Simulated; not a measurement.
# PbFI in 6 trial structures

PbFI was placed in 6 structures, taken from a database of computed structures, borrowed from other compounds or built from prototypes, and relaxed with PBEsol and then r2SCAN+rVV10 in a plane-wave code, symmetry kept. Energies are static, from a final single point; gaps are the least over its mesh and special points. Computed values for non-magnetic cells; some structures come from databases, others from prototypes and may be hypothetical.

| start | ends in | volume (Å³/atom) | energy, r2SCAN+rVV10 (meV/atom) | gap, r2SCAN+rVV10 (eV) | shaken (PBEsol) |
| --- | --- | --- | --- | --- | --- |
| CrClO type (No. 59) | Pmmn | 32.49 | 166 | 2.73 | falls 123 meV |
| database cell P4/nmm (6 atoms) | P4/nmm | 26.32 | 0 | 2.14 | returns (6 atoms) |
| PbFCl type | P4/nmm | 26.31 | 0 | 2.14 | returns (12 atoms) |
| AlClO type (No. 59) | Pmmn | 32.50 | 166 | 2.73 | falls 124 meV |
| NaBeAs type (No. 194) | P6_3/mmc | 24.06 | 657 | metal | falls 449 meV |
| YOF type (No. 166) | R-3m | 28.84 | 78 | unsettled | returns (6 atoms) |

Energies count from the lowest cell; the last column tells what a randomly displaced small cell does when relaxed without symmetry, which tests only the distortions that fit it.

Of the symmetric cells the lowest is the one started from PbFCl type, which ends in P4/nmm (No. 129), 78 meV an atom below the next (YOF type (No. 166)). With PBEsol some shaken cells land within 15 meV an atom of the lowest symmetric one. Other structures, not tried here, could lie lower.

The start from database cell P4/nmm (6 atoms) relaxes into the same structure as PbFCl type. The start from CrClO type (No. 59) relaxes into the same structure as AlClO type (No. 59). The falls are PBEsol's, in meV an atom on the shaken cell's own mesh; a cell that falls isn't a minimum, and its place in the table may change once it distorts.

The cells in order of energy (the first three):
- PbFCl type: P4/nmm, 26.31 Å³ an atom. F has 4 Pb at 2.55 Å; Pb has 4 F at 2.55 Å and 4 I at 3.35 Å; I has 4 Pb at 3.35 Å.
- YOF type (No. 166): R-3m, 28.84 Å³ an atom. Around Pb lie 4 F at 2.57–2.60 Å and 3 I at 3.20 Å; around I lie 3 Pb at 3.20 Å; around F lie 4 Pb at 2.57–2.60 Å.
- AlClO type (No. 59): Pmmn, 32.50 Å³ an atom. Pb has 4 F at 2.47–2.72 Å and 2 I at 3.08 Å; I has 2 Pb at 3.08 Å; F has 4 Pb at 2.47–2.72 Å.

The lowest symmetric cell:
```xyz
6
Lattice="4.2094 0.0000 0.0000 0.0000 4.2094 0.0000 0.0000 0.0000 8.9074" Properties=species:S:1:pos:R:3 pbc="T T T"
F     2.1047    2.1047    0.0000
F     0.0000    0.0000    0.0000
Pb    2.1047    0.0000    7.4759
Pb    0.0000    2.1047    1.4315
I     2.1047    0.0000    2.9784
I     0.0000    2.1047    5.9289
```

Spin-orbit coupling is left out; in compounds of Pb, Bi, Tl or Hg it can lower a gap by up to about 1 eV, split its edges or invert the bands.

Wall times: r2SCAN+rVV10 single point (6 runs, 6 atoms), 9.9 s to 1.8 min each on 2 threads; PBEsol relaxation (12 runs, 6 to 12 atoms), 13 s to 12 min each on 2 threads, plus one NVIDIA H100 GPU for one of the runs; r2SCAN+rVV10 relaxation (6 runs, 6 atoms), 22 s to 4.7 min each on 2 threads. They ran on 2 threads of various AMD EPYC, Arm Neoverse and Intel Xeon processors, plus one NVIDIA H100 GPU for one of the runs. Launch command of the longest: `dft run input.yaml --threads 2 --pin off --max-ram 2211MiB --backend cpu --events-out ev --progress --plain --runs-dir out`. This isn't a like-for-like benchmark. The hosts were shared, so the times are rough. The program was a development build.
